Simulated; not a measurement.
# YbS: all-electron results

```yaml
crystal:
  lattice:
    - [0.00000, 2.83850, 2.83850]
    - [2.83850, 0.00000, 2.83850]
    - [2.83850, 2.83850, 0.00000]
  atoms:
    - { symbol: Yb, position: [0.50000, 0.50000, 0.50000] }
    - { symbol: S, position: [0.00000, 0.00000, 0.00000] }
```

Atoms are numbered in the order listed.

The cell comes from COD entry 1538573, which wasn't checked; take it as a given geometry.

Semilocal functionals without a Hubbard term describe localised f shells poorly; where the shell is localised, the real material differs.

No spin–orbit coupling, which matters for the heavy atoms here.

All numbers are computed: DFT, PBE, all-electron LAPW, scalar-relativistic; DFT, PBE, PAW with the program's default frozen-core files, scalar-relativistic.

For LAPW: a Γ-centred 11×11×11 k mesh, Fermi–Dirac smearing of 0.03 eV, basis error target 1 meV/atom, no spin polarisation. PAW takes a cutoff of 420 eV at this cell. The runs share mesh, smearing and spin set-up. Values come from LAPW unless marked.

| Quantity | Value |
| --- | --- |
| Pressure at this cell | -2.75 GPa |
| Band gap | none at this level of theory (metallic, semimetallic, or a small gap that the functional closes) |
| Density of states at the Fermi level (0.2 eV bin) | 0.57 states/eV per cell |
| Löwdin charges (with 0.04 e of the cell spilling out of the atomic basis, so their sizes and signs hang on that basis) | Yb1 0.18, S2 -0.14 e |
| Bader charges (from the PAW run) | Yb1 +1.49, S2 -1.49 e |
| Volume per atom | 22.87 Å³ |

Of two timed runs behind this (inputs of 2 atoms), the shorter took 14 s of wall time and the longer 28 s, on one thread (processor not recorded). The program was a development build.
